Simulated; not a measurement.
## What DFT gives for SrSeO3

```xyz
10
Lattice="6.6640 0.0000 0.0000 0.0000 5.5530 0.0000 -1.3527 0.0000 4.3114" Properties=species:S:1:pos:R:3 pbc="T T T"
Sr    4.2057    1.3883    1.4973
Sr    1.1056    4.1648    2.8140
Se    0.9571    1.3883    0.2755
Se    4.3542    4.1648    4.0359
O    -0.1907    1.3883    2.9037
O     5.5019    4.1648    1.4077
O     1.9547    2.6960    0.7515
O     3.3566    5.4725    3.5599
O     3.3566    2.8570    3.5599
O     1.9547    0.0805    0.7515
```

Single point with r2SCAN, no spin polarisation. Cutoff 500 eV, PAW datasets, 4×5×6 Γ-centred k mesh, tetrahedron filling.

(1) Is there a gap, and of what kind?

(2) What is the character of the valence top and the conduction bottom?

(3) How is the charge shared?

(4) Is it stable against the elements?

(5) What does the stress say?

(6) Which atom feels the largest force, and which way?

(7) Describe some of the short contacts.

Origin: a database entry at a rescaled volume. Caveats: empty levels are not fully converged; an odd or shifted mesh can miss the band edges, so this level's true gap may be smaller; forces and stress under tetrahedra may miss the slope of the energy.

## Answers

(1) The gap on the k mesh is 4.24 eV; the mesh may miss the band edges, so the true gap of this level can be smaller.

(2) Within 0.7 eV of the edges, the states project mainly on O p (79 %) below the gap and on Se p (49 %) and O p (31 %) above it.

(3) Bader charges in e: Sr +1.70, Se +1.98, O -1.23. In the mean Se gives up most and O takes most.

(4) -2.05 eV an atom against the elements' usual phases (free molecules for gases, crystals otherwise, with no correction for O₂ or N₂), so it is bound against them; other compounds may still compete. Relaxing would lower it.

(5) The pressure is -2.5 GPa (compression positive), so with the atoms held at these fractions the cell would first shrink.

(6) The largest is on Se4 (and as large on other atoms): 0.57 eV/Å, components (-0.52, 0.00, -0.23). It makes 107° with the line to a nearest neighbour, O6 at 1.70 Å.

(7) Se–O at 1.70 Å: least valence density 1.46 e/Å³ and ELF 0.71 there, a shared, covalent-like contact. Sr–O at 2.67 Å: least valence density 0.17 e/Å³ and ELF 0.07 there, a closed-shell (ionic or weak) contact. Both are smooth PAW fields, read partly inside the augmentation spheres.

The run behind this (10 atoms in its input) took 2.4 min of wall time on one thread (processor not recorded). The program was a development build.
